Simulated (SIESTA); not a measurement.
MgZnO2:

```
Zn Mg O
1.0
     3.30570    0.00000    0.00000
    -1.65285    2.86282    0.00000
     0.00000    0.00000    5.20910
Zn Mg O
1 1 2
Direct
  0.66667 0.33333 0.00318
  0.33333 0.66667 0.49674
  0.66667 0.33333 0.38934
  0.33333 0.66667 0.88273
```

The cell comes from a database or a generator and needn't be the stable form of this composition.

Base run:

* Program: SIESTA 5.4.2
* Functional: LDA
* Potentials or basis: PseudoDojo 0.4 standard (LDA files)
* Basis: DZP (energy shift 0.003 Ry; two zetas on semicore shells)
* Grid cutoff: 800 Ry
* Energy shift: 0.003 Ry
* k mesh: 9 × 9 × 5
* Occupations: fermi-dirac, width 0.05 eV
* Spin: no spin polarisation

Its results: band gap on the k mesh 1.75 eV, direct; pressure -7.8 GPa; largest force 0.294 eV/Å.

**Question.** The run is repeated on the same cell with these changes: functional from LDA to PBEsol; potentials or basis from PseudoDojo 0.4 standard (LDA files) to PseudoDojo 0.4 standard (PBEsol files). What comes out?

**Answer.** Band gap on the k mesh 1.71 eV, direct; pressure -3.4 GPa; largest force 0.236 eV/Å.

Caveats: short orbitals over semicore shells can move pressures by several GPa; the valence orbitals were made in a potential fitted to the semicore shell under them, which widens gaps by tenths of an eV or more; the basis of atomic orbitals isn't converged, which shifts pressures, moduli and gaps.

Wall time of the runs with 4 atoms in the input: LDA band structure, 34 s; PBEsol band structure, 37 s. They ran on one thread of Arm Neoverse V2. Launch command of the longer: `siesta < MgZnO2.fdf > MgZnO2.out 2>&1`. The times give a sense of scale, and aren't a controlled comparison. The hosts were shared with other jobs, which can slow a run.
